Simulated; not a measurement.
Input and command of a calculation (plane waves; scalar-relativistic PAW potentials unless the input names others):

```yaml
crystal:
  lattice:
    - [2.7585395942, 0.0, 0.0]
    - [-1.3792697971, 2.3889653659, 0.0]
    - [0.0, 0.0, 4.7813830595]
  atoms:
    - { symbol: Pt, position: [0.6666666667, 0.3333333333, 0.75] }
    - { symbol: Pt, position: [0.3333333333, 0.6666666667, 0.25] }
basis:
  ecutwfc: 420
kpoints:
  mp_grid: { grid: [18, 18, 10] }
hamiltonian:
  xc: pbe
  hubbard: { sites: [{ species: Pt, l: d, u_eff: -5.0 }] }
scf:
  occupations: { method: fermi_dirac, width: 0.15 }
  max_iter: 75
output:
  forces: true
  eigenvalues: true
  stress: true
relax:
  adjacent_minimum: "off"
  f_tol: 0.001
  max_steps: 60
  cell: { stress_tol: 0.01 }
```

```bash
dft run input.yaml --threads 1 --pin off --max-ram 3072MiB --backend cpu --events-out ev --progress --plain --runs-dir out
```

Abridged log:
```
Basis set: ecut = 420 eV, 597 PW (Γ), exchange–correlation on 40×40×64 points (8 copies of the dense FFT grid, shifted against one another)
Bands: 22, of which v1, the nominal top of the filled ones, is band 18 counted from 1 (17 counted from 0)
Symmetry: 24 space group operations
k-points: 222 of 3240
SCF iter   1: F=—  HF=-25052.583636 eV  |F-HF|=—  |Δ(HF+E_count)|=         —  Δρ=1.15e-1  dr2=4.11e0  ethr=3.10e-3  ⟨swp⟩=4.3  Hψ=17970  notcnv=0
SCF iter   2: F=—  HF=-25051.426460 eV  |F-HF|=—  |Δ(HF+E_count)|=    1.16e0  Δρ=4.89e-2  dr2=7.28e-1  ethr=3.10e-3  ⟨swp⟩=2.2  Hψ=9517  notcnv=0
SCF iter   3: F=—  HF=-25051.229512 eV  |F-HF|=—  |Δ(HF+E_count)|=   1.97e-1  Δρ=1.23e-2  dr2=2.09e-2  ethr=2.02e-3  ⟨swp⟩=2.0  Hψ=7817  notcnv=0
SCF iter   4: F=—  HF=-25051.235268 eV  |F-HF|=—  |Δ(HF+E_count)|=   5.76e-3  Δρ=4.94e-3  dr2=3.00e-3  ethr=5.81e-5  ⟨swp⟩=1.0  Hψ=6585  notcnv=0
SCF iter   5: F=—  HF=-25051.233919 eV  |F-HF|=—  |Δ(HF+E_count)|=   1.35e-3  Δρ=9.24e-4  dr2=1.95e-4  ethr=8.33e-6  ⟨swp⟩=1.0  Hψ=4924  notcnv=0
SCF iter   6: F=—  HF=-25051.234000 eV  |F-HF|=—  |Δ(HF+E_count)|=   8.10e-5  Δρ=3.32e-4  dr2=1.77e-5  ethr=5.40e-7  ⟨swp⟩=2.6  Hψ=9222  notcnv=0
SCF iter   7: F=—  HF=-25051.234004 eV  |F-HF|=—  |Δ(HF+E_count)|=   3.48e-6  Δρ=1.02e-4  dr2=2.01e-6  ethr=4.92e-8  ⟨swp⟩=1.0  Hψ=4884  notcnv=0
SCF iter   8: F=—  HF=-25051.234004 eV  |F-HF|=—  |Δ(HF+E_count)|=   5.72e-8  Δρ=2.55e-5  dr2=1.04e-7  ethr=5.59e-9  ⟨swp⟩=2.0  Hψ=6888  notcnv=0
   ...
SCF iter   3: F=—  HF=-25051.242713 eV  |F-HF|=—  |Δ(HF+E_count)|=  7.68e-10  Δρ=3.89e-6  dr2=2.58e-9  ethr=1.85e-11  ⟨swp⟩=1.0  Hψ=4884  notcnv=0
SCF iter   4: F=-25051.242713 eV  HF=-25051.242713 eV  |F-HF|=8.37e-11  |Δ(HF+E_count)|=  4.07e-10  Δρ=7.04e-7  dr2=1.34e-10  ethr=1.33e-12  ⟨swp⟩=2.8  Hψ=17998  notcnv=0
SCF 5 converged in 4 iterations: F = -25051.242713 eV  dr2 = 1.34e-10
relax step   5: F+E_penalty+E_count = -25051.24271262 eV  Δ(F+E_penalty+E_count) = +1.652e-7 eV  max|allowed force component| = 2.313e-17 eV/Å  Δτ_max = 0.0000 Å  P = -0.001 GPa  Ω = 31.705 Å³  energy of the carried Pulay correction = -1.196e-4 eV  (4 SCF iters, dr2 threshold 4.78e-10 eV, accepted)
Initial wavefunctions: pseudopotential atomic-orbital guess (no wavefunctions were taken with the density)
SCF iter   1: F=—  HF=-25051.242808 eV  |F-HF|=—  |Δ(HF+E_count)|=         —  Δρ=1.07e-4  dr2=1.64e-7  ethr=8.08e-9  ⟨swp⟩=3.7  Hψ=33560  notcnv=0
SCF iter   2: F=—  HF=-25051.242813 eV  |F-HF|=—  |Δ(HF+E_count)|=   5.41e-6  Δρ=5.34e-5  dr2=3.42e-8  ethr=4.57e-10  ⟨swp⟩=1.0  Hψ=4893  notcnv=0
SCF iter   3: F=—  HF=-25051.242815 eV  |F-HF|=—  |Δ(HF+E_count)|=   1.75e-6  Δρ=7.18e-6  dr2=1.18e-9  ethr=9.49e-11  ⟨swp⟩=2.3  Hψ=9015  notcnv=0
SCF iter   4: F=—  HF=-25051.242815 eV  |F-HF|=—  |Δ(HF+E_count)|=   2.45e-8  Δρ=9.14e-7  dr2=9.35e-11  ethr=3.28e-12  ⟨swp⟩=2.2  Hψ=8866  notcnv=0
SCF iter   5: F=—  HF=-25051.242815 eV  |F-HF|=—  |Δ(HF+E_count)|=  2.55e-11  Δρ=2.51e-7  dr2=7.54e-12  ethr=2.60e-13 (applied; sched 1.00e-12)  ⟨swp⟩=1.2  Hψ=5228  notcnv=0
SCF iter   6: F=-25051.242815 eV  HF=-25051.242815 eV  |F-HF|=3.64e-12  |Δ(HF+E_count)|=  3.64e-12  Δρ=4.45e-8  dr2=3.44e-13  ethr=1.00e-12  ⟨swp⟩=4.2  Hψ=18421  notcnv=0
SCF 6 converged in 6 iterations: F = -25051.242815 eV  dr2 = 3.44e-13
SCF converged after 6 iterations
Free energy (F): -25051.242815 eV
Harris-Foulkes:  -25051.242815 eV  (|F-HF|=3.64e-12)
Internal energy: -25050.958702 eV  (E = F + TS)
E sigma→0 (E₀):  -25051.100759 eV
Entropy (-TS):   -0.284113 eV (-142.056 meV/atom)
Fermi energy:    23.345148 eV
--- Forces (eV/Å), atoms counted from 1 ---
  atom   1  Pt     0.00000000     0.00000000     0.00000000
  atom   2  Pt     0.00000000     0.00000000     0.00000000
--- Stress (GPa, compression-positive) ---
       -0.007334       0.000000       0.000000
        0.000000      -0.007334       0.000000
        0.000000       0.000000       0.000901
  P = ⅓ Tr σ = -0.0046 GPa (-0.046 kbar)
Occupation matrices written to <dir>
--- Relaxed structure (5 steps of the walk, 5 accepted, 1 SCFs on fresh bases) ---
  F+E_penalty+E_count = -25051.24281517 eV   max|allowed force component| = 2.313e-17 eV/Å   (the final SCF, on the basis selected at the relaxed cell)
  cell:  # Å, volume = 31.7053 Å³
    - [2.78720454, 0.0, 0.0]
    - [-1.39360227, 2.41378994, 0.0]
    - [0.0, 0.0, 4.71263516]
  atoms:
    - { symbol: Pt, position: [0.66666666, 0.33333333, 0.75] }
    - { symbol: Pt, position: [0.33333333, 0.66666666, 0.25] }
```

Problem. What is wrong with this input?

Solution. The fault is an enormous or negative U (hamiltonian.hubbard: not typed → {"sites": [{"species": "Pt", "l": "d", "u_eff": -5.0}]}, the first being the value of the sound run). Setting it back cures it. The run converged all the same, with an energy at zero smearing 2.6 eV/atom below the reference's (the Hamiltonian itself differs), a relaxed volume of 15.85 Å³/atom, pressure 0.00 GPa, largest force 0.000 eV/Å, no gap on the mesh, so convergence alone doesn't show that an input is right. A reference run from the same start on usual settings converged, and the end of its own relaxation has a relaxed volume of 15.79 Å³/atom, pressure -0.01 GPa, largest force 0.000 eV/Å, no gap on the mesh.

Time: 62 s on 1 thread of Arm Neoverse V1, with other jobs on the host, peak memory 0.45 GiB.